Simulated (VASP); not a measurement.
# Cu: band structure

Cu, Fm-3m (no. 225), 1 atom in the cell. LAK; PAW potentials Cu (PBE set).

Route: KPOINTS_OPT.

## Input

INCAR:
```
METAGGA = LAK ; ISMEAR = 0
SIGMA = 0.04 ; LWAVE = F
LCHARG = F ; NBANDS = 30
PREC = Accurate ; LASPH = T
LREAL = F ; ALGO = Normal
EDIFF = 1E-7 ; NELM = 120
GGA_COMPAT = F ; ENCUT = 590
LMAXMIX = 6 ; LMIXTAU = T
```

KPOINTS:
```
Automatic mesh
0
Gamma
  21 21 21
  0 0 0
```

KPOINTS_OPT:
```
path GXWKGLUWLK,UX
12
line-mode
reciprocal
 0.0000000000  0.0000000000  0.0000000000  G
 0.5000000000  0.0000000000  0.5000000000  X

 0.5000000000  0.0000000000  0.5000000000  X
 0.5000000000  0.2500000000  0.7500000000  W

 0.5000000000  0.2500000000  0.7500000000  W
 0.3750000000  0.3750000000  0.7500000000  K

 0.3750000000  0.3750000000  0.7500000000  K
 0.0000000000  0.0000000000  0.0000000000  G

 0.0000000000  0.0000000000  0.0000000000  G
 0.5000000000  0.5000000000  0.5000000000  L

 0.5000000000  0.5000000000  0.5000000000  L
 0.6250000000  0.2500000000  0.6250000000  U

 0.6250000000  0.2500000000  0.6250000000  U
 0.5000000000  0.2500000000  0.7500000000  W

 0.5000000000  0.2500000000  0.7500000000  W
 0.5000000000  0.5000000000  0.5000000000  L

 0.5000000000  0.5000000000  0.5000000000  L
 0.3750000000  0.3750000000  0.7500000000  K

 0.6250000000  0.2500000000  0.6250000000  U
 0.5000000000  0.0000000000  0.5000000000  X
```

POSCAR:
```
Cu
1.0
    0.0000000000      1.8075000000      1.8075000000
    1.8075000000      0.0000000000      1.8075000000
    1.8075000000      1.8075000000      0.0000000000
Cu
1
Direct
    0.0000000000      0.0000000000      0.0000000000
```

Commands:
```
cat potpaw_PBE.64/Cu/POTCAR > POTCAR
mpirun -np 1 vasp_std > vasp.out
```

## Result

- Smallest gap over path and mesh (eV): 0.000
- Fermi level (eV): 7.870

VASP 6.6.1 took 618 s on 1 core (Intel Xeon Platinum 8259CL @ 2.50GHz (Skylake/Cascade Lake)), a shared host.
